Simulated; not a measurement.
The system is Co3Sn2S2.

```
Sn Co S
1.0
     2.67869    1.54655    4.37580
    -2.67869    1.54655    4.37580
     0.00000   -3.09309    4.37580
Sn Co S
2 3 2
Cartesian
  0.0000 0.0000 0.0000
  0.0000 0.0000 6.5637
  -1.3393 0.7733 2.1879
  1.3393 0.7733 2.1879
  0.0000 -1.5465 2.1879
  0.0000 0.0000 9.4123
  0.0000 0.0000 3.7151
```

Alike in all runs: program unnamed; functional PBEsol; potentials or basis built-in PAW; cutoff 420 eV (not typed: the program's choice for these potentials); k mesh 6 × 6 × 6; occupations fermi-dirac, width 0.05 eV.

The same cell was started in several ways:

```tsv
start	free energy over the lowest (meV/atom)	net moment (μB)	site or absolute moments (μB)	gap
no spin polarisation	2.9	-	-	none (metal or under the smearing width)
collinear spin, random start of up to 1.75 μB	0.0	0.93	Sn -0.01, -0.00; Co +0.32; S +0.01	none (metal or under the smearing width)
collinear spin, antiferromagnetic start of up to 2 μB	0.0	0.93	Sn -0.01, -0.00; Co +0.32; S +0.01	none (metal or under the smearing width)
collinear spin, ferromagnetic start of up to 3.5 μB	0.0	0.93	Sn -0.01, -0.00; Co +0.32; S +0.01	none (metal or under the smearing width)
collinear spin, ferromagnetic start of up to 2 μB	0.0	0.93	Sn -0.01, -0.00; Co +0.32; S +0.01	none (metal or under the smearing width)
collinear spin, ferrimagnetic start of up to 2 μB	0.0	0.93	Sn -0.01, -0.00; Co +0.32; S +0.01	none (metal or under the smearing width)
```

Allowing spin polarisation gains 3 meV/atom. A still lower state may exist.

Caveats: the starting moments weren't kept (some runs).

Time and hardware: 6 timed runs behind this (PBEsol single point; inputs of 7 atoms) took 3.2 to 45 s of wall time each (median 17 s), on 4 threads of Arm Neoverse V2. Launch command: `dft run input.yaml --threads 4 --pin off --max-ram 11264MiB --backend cpu --events-out ev --progress --plain --runs-dir out`. The hosts were shared, and the program was a development build.
